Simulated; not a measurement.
Runs of the program on NbC (Niobocarbide). The structure is cubic, space group Fm-3m (No. 225). Conventional cell: a = 4.469 Å, b = 4.469 Å, c = 4.469 Å, α = 90.00°, β = 90.00°, γ = 90.00°. Nb (site symmetry m-3m) has 6 C at 2.23 Å as nearest neighbours. C (site symmetry m-3m) is surrounded by 6 Nb at 2.23 Å.

```tsv
task	level	cell	cutoff (eV)	smearing	points for each segment of the path	gap on the mesh (eV)	pressure (GPa)	relaxed volume (Å³/atom)
relaxation of cell and atoms	PBE+D4	relaxed	420	fermi-dirac 0.05 eV	-	none	0.0	(a)
single point	PBE	as given	420	gaussian 0.026 eV	-	none	3.2	-
relaxation of cell and atoms	PBE+D3(BJ)	relaxed	420	fermi-dirac 0.05 eV	-	none	0.0	11.01
single point	PBE	as given	420	gaussian 0.012 eV	-	none	3.2	-
single point	PBE	as given	420	gaussian 0.02 eV	-	none	3.2	-
single point	PBE	as given	420	gaussian 0.021 eV	-	none	3.2	-
band structure	r2SCAN	as given	500	fermi-dirac 0.05 eV	14	none	2.6	-
single point	PBE	as given	420	gaussian 0.018 eV	-	none	3.2	-
single point	PBE	as given	420	gaussian 0.023 eV	-	none	3.2	-
single point	PBE	as given	420	gaussian 0.025 eV	-	none	3.2	-
single point	PBE	as given	420	gaussian 0.014 eV	-	none	3.2	-
band structure	BLYP	as given	420	fermi-dirac 0.05 eV	14	none	13.8	-
```

Alike in all rows: potentials or basis built-in PAW; no spin polarisation; k mesh 10 × 10 × 10.

Q: Estimate the missing entries.

A: (a) 11.09.

Caveats: the plane-wave basis is chosen anew once the cell has moved, so the energies of steps on either side of that aren't comparable (some runs); pairwise dispersion overbinds metals, which lowers pressure and volume (some runs); the PAW data sets come from PBE, with cores solved anew for the run's functional, which leaves a small shift of forces and pressure (some runs).

A k mesh can miss the band edges, and the runs leave out spin-orbit coupling on Nb.

A gap of «none» marks a metal or a gap under the smearing width.

Wall times with 2 atoms in the input: PBE single point (8 runs), 0.27 to 0.34 s each; BLYP band structure, 0.57 s; r2SCAN band structure, 1.1 s; PBE+D4 cell relaxation, 1.2 s; PBE+D3(BJ) cell relaxation, 1.3 s. They ran on 2 threads of AMD EPYC 9R45 (Zen 5). Launch command: `dft run input.yaml --threads 2 --pin off --max-ram 5632MiB --backend cpu --events-out ev --progress --plain --runs-dir out`. The times give a sense of scale, and aren't a controlled comparison. The hosts were shared, and the program was a development build.
